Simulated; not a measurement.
# ZrGeS: a stretch of c alone

One table from this session's results is given with a row withheld; the runs are named, their logs left out.

Method: DFT PBEsol, scalar-relativistic, plane waves, PAW.

2 further runs of the same task are left out: 2 set aside as unsound or not needed.

### The structure to begin with

It takes space group P4/nmm (No. 129, tetragonal). Conventional cell: a = 3.600 Å, b = 3.600 Å, c = 7.996 Å, α = 90.00°, β = 90.00°, γ = 90.00°. Around Zr (site symmetry 4mm) lie 5 S at 2.68 to 2.75 Å and 4 Ge at 2.85 Å. Ge (site symmetry -4m2) is surrounded by 4 Ge at 2.55 Å and 4 Zr at 2.85 Å. Around S (site symmetry 4mm) lie 5 Zr at 2.68 to 2.75 Å.

Structure file:

```xyz
6
Lattice="3.6001 0.0000 0.0000 0.0000 3.6001 0.0000 0.0000 0.0000 7.9958" Properties=species:S:1:pos:R:3 pbc="T T T"
Zr    0.0000    1.8000    2.2112
Zr    1.8000    0.0000    5.7847
Ge    0.0000    0.0000    0.0000
Ge    1.8000    1.8000    0.0000
S     0.0000    1.8000    4.9586
S     1.8000    0.0000    3.0373
```

This cell was relaxed beforehand with the same method: volume 17.27 Å³/atom, gap on the mesh none (metal).

The unstrained cell comes from an earlier run at this level (6 atoms, E(σ→0) -18541.6985 eV, gap none (metal)).

The first run:

File input.yaml:

```yaml
crystal:
  lattice:
    - [3.6000768745, 0.0, 0.0]
    - [0.0, 3.6000768745, 0.0]
    - [0.0, 0.0, 7.9158609761]
  atoms:
    - { symbol: Zr, position: [0.0, 0.5, 0.2765405941] }
    - { symbol: Zr, position: [0.5, 0.0, 0.7234594059] }
    - { symbol: Ge, position: [0.0, 0.0, 0.0] }
    - { symbol: Ge, position: [0.5, 0.5, 0.0] }
    - { symbol: S, position: [0.0, 0.5, 0.6201431987] }
    - { symbol: S, position: [0.5, 0.0, 0.3798568013] }
basis:
  ecutwfc: 420
kpoints:
  mp_grid: { grid: [10, 10, 6] }
hamiltonian:
  xc: pbesol
scf:
  occupations: { method: gaussian, width: 0.1 }
output:
  forces: true
  stress: true
  eigenvalues: true
relax:
  adjacent_minimum: "off"
  f_tol: 0.008
  max_steps: 40
```

Started as:

```bash
$ dft run input.yaml --threads 1 --pin off --max-ram 2560MiB --backend cpu --events-out ev --progress --plain --runs-dir out
```

Among the steps run: Strain -1.0 %; The cell strained by +1.0 %; Strain -2.0 %; The cell strained by +2.0 %; At -3.0 %; The cell strained by +3.0 %.

One table of the session follows, with a row left open; its other results are not shown here.

It belongs to the step «Energy and stress against strain (a metal throughout)». Lengths are those of the vectors of the cell that was run; stresses in GPa:

| strain (%) | ΔE (meV/atom) | c (Å) |
| --- | --- | --- |
| -3.0 | 13.2 | 7.756 |
| -2.0 | ? | ? |
| -1.0 | 1.4 | 7.916 |
| +0.0 | 0.0 | 7.996 |
| +1.0 | 1.2 | 8.076 |
| +2.0 | 4.8 | 8.156 |
| +3.0 | 10.6 | 8.236 |

**Question.** Estimate the row for strain (%) = -2.0.

Worked estimate for «ΔE (meV/atom)». A straight line through the neighbours (-3.0, 13.2) and (-1.0, 1.4) gives 13.2 + (1.4 − 13.2) × (-2.0 + 3.0) / (-1.0 + 3.0) = 7.3; a parabola fitted to 3 rows on both sides gives 5.8.

As computed: ΔE (meV/atom): 5.8; c (Å): 7.836. In «ΔE (meV/atom)» the line misses by +1.5 and the parabola by 0.0.

ΔE is over the unstrained cell. Stress in GPa, positive in compression, on the Cartesian axes of the input. 

To keep in mind: Warnings in the runs' records: stress scf threshold loose.

Wall time of the runs with 6 atoms in the input, where recorded: PBEsol single point, 21 s on one thread of Arm Neoverse V2; PBEsol relaxation (6 runs), 54 to 79 s each on one thread of Intel Xeon Platinum 8259CL (Skylake/Cascade Lake). Each time covers all that its run computed. The hosts were shared with other jobs. The program was a development build.
